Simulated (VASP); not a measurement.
# CuO (Tenorite) (Cc) in VASP: notebook

One crystal, CuO (Tenorite), is run at these levels: PBE; tasks: core levels, phonons.

All numbers are computed with VASP 6.6.1; they aren't measurements. Logs are shortened: lines on timing, memory, paths and dates and some standing lists are left out, and cuts for length are marked.

## 1. The structure

The structure is monoclinic, space group Cc (No. 9). Conventional cell: a = 4.689 Å, b = 3.427 Å, c = 5.132 Å, α = 90.00°, β = 99.65°, γ = 90.00°. Cu (site symmetry 1) is surrounded by 4 O at 1.91 to 2.02 Å. O (site symmetry 1) has 4 Cu at 1.91 to 2.02 Å as nearest neighbours.

## 2. Core levels, PBE

INCAR

```
PREC = Accurate ; ENCUT = 520
EDIFF = 1E-7 ; ISMEAR = 0
SIGMA = 0.02 ; LREAL = F
LASPH = T ; NELM = 100
ALGO = Normal ; ISIF = 2
LWAVE = F ; LCHARG = F
GGA = PE ; ICORELEVEL = 1
```

KPOINTS

```
Automatic mesh
0
Gamma
  10 10 5
```

POSCAR

```
CuO
1.0
    2.3446500000     -1.7134000000      0.0000000000
    2.3446500000      1.7134000000      0.0000000000
   -0.8605543552      0.0000000000      5.0594363927
Cu O
2 2
Direct
    0.4968000000      0.0032000000      0.5000000000
    0.0032000000      0.4968000000      0.0000000000
    0.4056000000      0.5714000000      0.7537000000
    0.5714000000      0.4056000000      0.2537000000
```

Potentials or basis: VASP PAW PBE potentials, release 64 (Cu, O).

Started as:

```console
$ cat potpaw_PBE.64/Cu/POTCAR potpaw_PBE.64/O/POTCAR > POTCAR
$ mpirun -np 1 vasp_std > vasp.out
```

OUTCAR:

```text
PREC = Accurate
   ENCUT = 520
   EDIFF = 1E-7
   ISMEAR = 0
   LREAL = F
   LASPH = T
   NELM = 100
   ISIF = 2
   GGA = PE

 ion  position               nearest neighbor table
   1  0.497  0.003  0.500-   4 1.91   3 1.93   4 1.98   3 2.02
   2  0.003  0.497  0.000-   3 1.91   4 1.93   3 1.98   4 2.02
   3  0.406  0.571  0.754-   2 1.91   1 1.93   2 1.98   1 2.02
   4  0.571  0.406  0.254-   1 1.91   2 1.93   1 1.98   2 2.02

  LATTYP: Found a base centered monoclinic cell.
 ALAT       =     4.6893000000
 B/A-ratio  =     0.7307700510
 C/A-ratio  =     1.0944277397
 COS(beta)  =    -0.1676807457

  Lattice vectors:

 A1 = (   2.3446500000,  -1.7134000000,   0.0000000000)
 A2 = (   2.3446500000,   1.7134000000,   0.0000000000)
 A3 = (  -0.8605543552,   0.0000000000,   5.0594363927)

Analysis of symmetry for initial positions (statically):
=====================================================================
 Subroutine PRICEL returns:
 Original cell was already a primitive cell.

 Routine SETGRP: Setting up the symmetry group for a
 base centered monoclinic supercell.

 Subroutine GETGRP returns: Found  2 space group operations
 (whereof  1 operations were pure point group operations)
 out of a pool of  4 trial point group operations.

The static configuration has the point symmetry C_1 .
 The point group associated with its full space group is C_1h.

Analysis of symmetry for dynamics (positions and initial velocities):
=====================================================================
 Subroutine PRICEL returns:
 Original cell was already a primitive cell.

 Routine SETGRP: Setting up the symmetry group for a
 base centered monoclinic supercell.

 Subroutine GETGRP returns: Found  2 space group operations
 (whereof  1 operations were pure point group operations)
 out of a pool of  4 trial point group operations.

The dynamic configuration has the point symmetry C_1 .
 The point group associated with its full space group is C_1h.

 Subroutine INISYM returns: Found  2 space group operations
 (whereof  1 operations are pure point group operations),
 and found     1 'primitive' translations

----------------------------------------------------------------------------------------

                                     Primitive cell

  volume of cell :      40.6508

  direct lattice vectors                    reciprocal lattice vectors
     2.344650000 -1.713400000  0.000000000     0.213251445 -0.291817439  0.036271720
     2.344650000  1.713400000  0.000000000     0.213251445  0.291817439  0.036271720
    -0.860554355  0.000000000  5.059436393     0.000000000  0.000000000  0.197650474

  length of vectors
     2.903984019  2.903984019  5.132100000     0.363248171  0.363248171  0.197650474

  position of ions in fractional coordinates (direct lattice)
     0.496800000  0.003200000  0.500000000
     0.003200000  0.496800000  0.000000000
     0.405600000  0.571400000  0.753700000
     0.571400000  0.405600000  0.253700000

  ion indices of the primitive-cell ions
   primitive index   ion index
                 1           1
                 2           2
                 3           3
                 4           4

----------------------------------------------------------------------------------------

 KPOINTS: Automatic mesh

Automatic generation of k-mesh.
 Grid dimensions read from file:
 generate k-points for:   10   10    5

 Generating k-lattice:

  Cartesian coordinates                     Fractional coordinates (reciprocal lattice)
     0.021325144 -0.029181744  0.003627172     0.100000000  0.000000000 -0.000000000
     0.021325144  0.029181744  0.003627172     0.000000000  0.100000000 -0.000000000
     0.000000000  0.000000000  0.039530095     0.000000000  0.000000000  0.200000000

  Length of vectors
     0.036324817  0.036324817  0.039530095

  Shift w.r.t. Gamma in fractional coordinates (k-lattice)
     0.000000000  0.000000000  0.000000000

 Subroutine IBZKPT returns following result:
 ===========================================

 Found    141 irreducible k-points:

 Following reciprocal coordinates:
            Coordinates               Weight
  0.000000  0.000000  0.000000      1.000000
  0.100000  0.000000  0.000000      4.000000
  0.200000  0.000000  0.000000      4.000000
  0.300000  0.000000  0.000000      4.000000
  0.400000 -0.000000  0.000000      4.000000
  0.500000 -0.000000 -0.000000      2.000000
[... 16 lines left out ...]
  0.300000  0.300000  0.000000      2.000000
  0.400000  0.300000 -0.000000      4.000000
 [... further k-points ...]
   k-points           NKPTS =    141   k-points in BZ     NKDIM =    141   number of bands    NBANDS=     21
   number of dos      NEDOS =    301   number of ions     NIONS =      4
   total plane-waves  NPLWV =  23040
   dimension x,y,z NGX =    24 NGY =   24 NGZ =   40
   dimension x,y,z NGXF=    48 NGYF=   48 NGZF=   80
   ions per type =               2   2
   NGX,Y,Z   is equivalent  to a cutoff of  13.74, 13.74, 12.96 a.u.
   NGXF,Y,Z  is equivalent  to a cutoff of  27.48, 27.48, 25.91 a.u.
 SYSTEM =  unknown system
   PREC   = accura    normal or accurate (medium, high low for compatibility)
   ISTART =      0    job   : 0-new  1-cont  2-samecut
   ICHARG =      2    charge: 1-file 2-atom 10-const
   ISPIN  =      1    spin polarized calculation?
   LNONCOLLINEAR =      F non collinear calculations
   LSORBIT =      F    spin-orbit coupling
   LASPH  =      T    aspherical Exc in radial PAW
   ENCUT  =  520.0 eV  38.22 Ry    6.18 a.u.   5.40  5.40  9.54*2*pi/ulx,y,z
   NELM   =    100;   NELMIN=  2; NELMDL= -5     # of ELM steps
   EDIFF  = 0.1E-06   stopping-criterion for ELM
   LREAL  =      F    real-space projection
   EDIFFG = 0.1E-05   stopping-criterion for IOM
   NSW    =      0    number of steps for IOM
   IBRION =     -1    ionic relax: 0-MD 1-quasi-New 2-CG
   NFREE  =      0    steps in history (QN), initial steepest desc. (CG)
   ISIF   =      2    stress and relaxation
   ISYM   =      2    0-nonsym 1-usesym 2-fastsym
   POTIM  = 0.5000    time-step for ionic-motion
   TEBEG  =    0.0;   TEEND  =   0.0 temperature during run
   PSTRESS=    0.0 pullay stress
   NELECT =      34.0000    total number of electrons
   NUPDOWN=      -1.0000    fix difference up-down
   EMIN   =  10.00;   EMAX   =-10.00  energy-range for DOS
   EFERMI =   0.00;   METHOD = LEGACY
   ISMEAR =     0;   SIGMA  =   0.02  broadening in eV -4-tet -1-fermi 0-gaus
   EFERMI_NEDOS =   21; number of points for ismear=-14 and -15
   IALGO  =     38    algorithm
   IMIX   =      4    mixing-type and parameters
     AMIX     =   0.40;   BMIX     =  1.00
     AMIX_MAG =   1.60;   BMIX_MAG =  1.00
  volume/ion in A,a.u.               =      10.16        68.58
  Fermi-wavevector in a.u.,A,eV,Ry     =   1.542451  2.914811 32.370388  2.379156
  Thomas-Fermi vector in A             =   2.648254
   LORBIT       =      0    0 simple, 1 ext, 2 COOP (PROOUT), +10 PAW based schemes
   GGA     = PE    functional components
   LHFCALC =     F    Hartree Fock is set to
   AEXX    =    0.0000 exact exchange contribution
   IVDW    =     0    specifies the selected vdW correction
   LEPSILON=     F    determine dielectric tensor
   LRPA    =     F    only Hartree local field effects (RPA)
 non-spin polarized calculation
 Gauss-broadening in eV      SIGMA  =   0.02
  energy-cutoff  :      520.00
  volume of cell :       40.65
 maximum number of plane-waves:      1129
 NGX is ok and might be reduce to    24
   NGX = 11   NGY = 11   NGZ = 19

 number of electron      33.9999999 magnetization

 Free energy of the ion-electron system (eV)
  ---------------------------------------------------
  ext. energy  EPLUGINS =         0.00000000
  ---------------------------------------------------
  free energy    TOTEN  =       -19.47876184 eV

  energy without entropy =      -19.47832223  energy(sigma->0) =      -19.47854204

 the core state eigenenergies are
   1-  1s  -8842.8435  2s  -1055.1391  2p   -909.5965  3s   -106.9620  3p    -64.3319

   2-  1s  -8842.8435  2s  -1055.1391  2p   -909.5965  3s   -106.9620  3p    -64.3319

   3-  1s   -500.9622
   4-  1s   -500.9622

 E-fermi :   5.6663     XC(G=0): -11.8989

 val. band max:        5.6579993389   @ k =  -0.2000   0.3000   0.4000
 cond. band min:       5.6778449260   @ k =  -0.4000   0.2000   0.4000
 fundamental gap:      0.0198455871
 Fermi energy:         5.6662839989

 k-point     1 :       0.0000    0.0000    0.0000
  band No.  band energies     occupation
      1     -14.2270      2.00000
      2     -12.9135      2.00000
      3      -2.4365      2.00000
      4       0.1481      2.00000
      5       0.5072      2.00000
      6       2.2979      2.00000
[... 13 lines left out ...]
     20      11.7328      0.00000
     21      13.8338      0.00000

 k-point     2 :       0.1000    0.0000    0.0000
  band No.  band energies     occupation
      1     -14.1600      2.00000
      2     -12.8919      2.00000
      3      -2.3269      2.00000
      4       0.1303      2.00000
      5       0.4811      2.00000
      6       1.5725      2.00000
[... 13 lines left out ...]
     20      12.1724      0.00000
     21      13.6017      0.00000

 k-point     3 :       0.2000    0.0000    0.0000
  band No.  band energies     occupation
      1     -13.9782      2.00000
      2     -12.8352      2.00000
      3      -2.0335      2.00000
      4       0.0637      2.00000
      5       0.3551      2.00000
      6       0.5847      2.00000
[... 13 lines left out ...]
     20      12.9169      0.00000
     21      13.2473      0.00000

 k-point     4 :       0.3000    0.0000    0.0000
  band No.  band energies     occupation
      1     -13.7388      2.00000
      2     -12.7640      2.00000
      3      -1.6636      2.00000
      4      -0.5586      2.00000
      5      -0.0101      2.00000
      6       0.4824      2.00000
[... 13 lines left out ...]
     20      11.9895      0.00000
     21      14.5117      0.00000

 k-point     5 :       0.4000   -0.0000    0.0000
  band No.  band energies     occupation
      1     -13.5306      2.00000
      2     -12.7062      2.00000
      3      -1.3989      2.00000
      4      -1.2309      2.00000
      5      -0.0409      2.00000
      6       0.4857      2.00000
[... 13 lines left out ...]
     20      11.3945      0.00000
     21      13.5580      0.00000

 k-point     6 :       0.5000   -0.0000   -0.0000
  band No.  band energies     occupation
      1     -13.4470      2.00000
      2     -12.6843      2.00000
      3      -1.5410      2.00000
      4      -1.2354      2.00000
      5      -0.0359      2.00000
      6       0.4843      2.00000
[... 13 lines left out ...]
     20      11.9995      0.00000
     21      12.6297      0.00000

 k-point     7 :       0.1000    0.1000    0.0000
  band No.  band energies     occupation
      1     -14.1202      2.00000
      2     -12.8848      2.00000
      3      -2.2562      2.00000
      4       0.1592      2.00000
      5       0.4808      2.00000
      6       1.6955      2.00000
[... 13 lines left out ...]
     20      12.3273      0.00000
     21      13.5473      0.00000

 k-point     8 :       0.2000    0.1000   -0.0000
  band No.  band energies     occupation
      1     -13.9613      2.00000
      2     -12.8398      2.00000
      3      -1.9928      2.00000
      4       0.1456      2.00000
      5       0.3969      2.00000
      6       0.7528      2.00000
[... 13 lines left out ...]
     20      12.9597      0.00000
     21      13.2731      0.00000

 k-point     9 :       0.3000    0.1000    0.0000
  band No.  band energies     occupation
      1     -13.7323      2.00000
      2     -12.7733      2.00000
      3      -1.6315      2.00000
      4      -0.3963      2.00000
      5       0.1104      2.00000
      6       0.4943      2.00000
[... 13 lines left out ...]
     20      12.2387      0.00000
     21      14.3637      0.00000

 k-point    10 :       0.4000    0.1000   -0.0000
  band No.  band energies     occupation
      1     -13.5156      2.00000
      2     -12.7107      2.00000
      3      -1.3424      2.00000
      4      -1.1131      2.00000
      5       0.0873      2.00000
      6       0.4493      2.00000
[... 13 lines left out ...]
     20      11.5528      0.00000
     21      13.6757      0.00000

 k-point    11 :       0.5000    0.1000    0.0000
  band No.  band energies     occupation
      1     -13.4047      2.00000
      2     -12.6765      2.00000
      3      -1.4807      2.00000
      4      -1.1540      2.00000
      5       0.0407      2.00000
      6       0.4076      2.00000
[... 13 lines left out ...]
     20      12.3160      0.00000
     21      12.5468      0.00000

 k-point    12 :      -0.4000    0.1000    0.0000
  band No.  band energies     occupation
      1     -13.4550      2.00000
      2     -12.6834      2.00000
      3      -1.3286      2.00000
      4      -1.2044      2.00000
      5      -0.0461      2.00000
      6       0.3902      2.00000
[... 11 lines left out ...]
     18       6.1864      0.00000
     19      10.8446      0.00000

------------------------ aborting loop because EDIFF is reached ----------------------------------------

  FORCE on cell =-STRESS in cart. coord.  units (eV):
  Direction    XX          YY          ZZ          XY          YZ          ZX
  --------------------------------------------------------------------------------------
  -------------------------------------------------------------------------------------
  Total        1.6046545      1.7438182      1.4610869      0.0000000      0.0000000     -0.5026860
  in kB       63.2445628     68.7294490     57.5861045      0.0000000      0.0000000    -19.8124605
  external PRESSURE =      63.1867055 kB  Pullay stress =       0.0000000 kB

 VOLUME and BASIS-vectors are now :
 -----------------------------------------------------------------------------
  energy-cutoff  :      520.00
  volume of cell :       40.65
      direct lattice vectors                 reciprocal lattice vectors
     2.344650000 -1.713400000  0.000000000     0.213251445 -0.291817439  0.036271720
     2.344650000  1.713400000  0.000000000     0.213251445  0.291817439  0.036271720
    -0.860554355  0.000000000  5.059436393     0.000000000  0.000000000  0.197650474

 POSITION                                       TOTAL-FORCE (eV/Angst)
 -----------------------------------------------------------------------------------
      0.74205     -0.84573      2.52972        -0.649227     -0.366949      0.254493
      1.17233      0.84573      0.00000        -0.649227      0.366949      0.254493
      1.64212      0.28408      3.81330         0.649227     -0.257289     -0.254493
      2.07240     -0.28408      1.28358         0.649227      0.257289     -0.254493
 -----------------------------------------------------------------------------------
    total drift:                               -0.000183      0.000000     -0.000501

  FREE ENERGIE OF THE ION-ELECTRON SYSTEM (eV)
  ---------------------------------------------------
  free  energy   TOTEN  =       -19.4787618444 eV

  energy  without entropy=      -19.4783222332  energy(sigma->0) =      -19.47854204
```

Wall time 45 s (1 thread of Intel Xeon 6975P-C (Granite Rapids), shared host); peak memory 0.23 GiB.

What came out:

| Property | Result |
| --- | --- |
| Free energy | -19.4788 eV |
| Pressure | 6.3 GPa |
| Largest force | 0.788 eV/Å |
| Band gap on the k mesh | none (metal or under the smearing width) |

Forces on the atoms (eV/Å):
```
Cu  -0.649 -0.367  0.254
Cu  -0.649  0.367  0.254
O    0.649 -0.257 -0.254
O    0.649  0.257 -0.254
```

Core levels (eV, on the scale of the bands):
| atom | levels |
| --- | --- |
| 1 Cu | 1s -8842.8, 2s -1055.1, 2p -909.6, 3s -107.0, 3p -64.3 |
| 2 Cu | 1s -8842.8, 2s -1055.1, 2p -909.6, 3s -107.0, 3p -64.3 |
| 3 O | 1s -501.0 |
| 4 O | 1s -501.0 |

Caveat: the run has no spin polarisation; semilocal functionals often make such compounds metallic where correlation or magnetic order opens a gap, which also shifts bond lengths. With open d or f shells a metallic result of PBE can be an artefact of self-interaction; +U or a hybrid may open a gap.

[end of part 1 of 2]
